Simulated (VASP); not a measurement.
A run of VASP 6.6.1:

Contents of INCAR:

```
PREC     = Accurate       # precision mode
ENCUT    = 520            # plane-wave cutoff, eV
EDIFF    = 1E-7           # SCF threshold, eV
ISMEAR   = -1             # smearing method
SIGMA    = 0.05           # smearing width, eV
LREAL    = False          # projectors in reciprocal space
LASPH    = True           # aspherical terms in the spheres
NELM     = 100            # most SCF steps
ALGO     = Normal         # electronic algorithm
ISIF     = 2              # what is computed and relaxed
LWAVE    = False          # write WAVECAR
LCHARG   = True           # write CHGCAR
GGA      = PS             # functional
LELF     = True           # ELF
LVHAR    = True         
NBANDS   = 18             # bands
```

The input KPOINTS:

```
Automatic mesh
0
Gamma
  8 8 8
```

The input POSCAR:

```
TiAu
1.0
    3.2540000000      0.0000000000      0.0000000000
    0.0000000000      3.2540000000      0.0000000000
    0.0000000000      0.0000000000      3.2540000000
Au Ti
1 1
Direct
    0.0042540000     -0.0137810000      0.0073940000
    0.5077300000      0.5028980000      0.5017560000
```

Potentials or basis: VASP PAW PBE potentials, release 64 (Au, Ti_sv).

Run with:

```bash
$ cat potpaw_PBE.64/Au/POTCAR potpaw_PBE.64/Ti_sv/POTCAR > POTCAR
$ mpirun -np 1 vasp_std > vasp.out
```

Hardware: 1 thread of Intel(R) Xeon(R) Platinum 8175M CPU @ 2.50GHz (Skylake/Cascade Lake) (shared host).

Task: How long does it take, and how much memory?

Result: Run time: 2 min on 1 thread of Intel(R) Xeon(R) Platinum 8175M CPU @ 2.50GHz (Skylake/Cascade Lake), on a shared host, peak memory 0.28 GiB. Counts: scf iterations 16, k points 260.
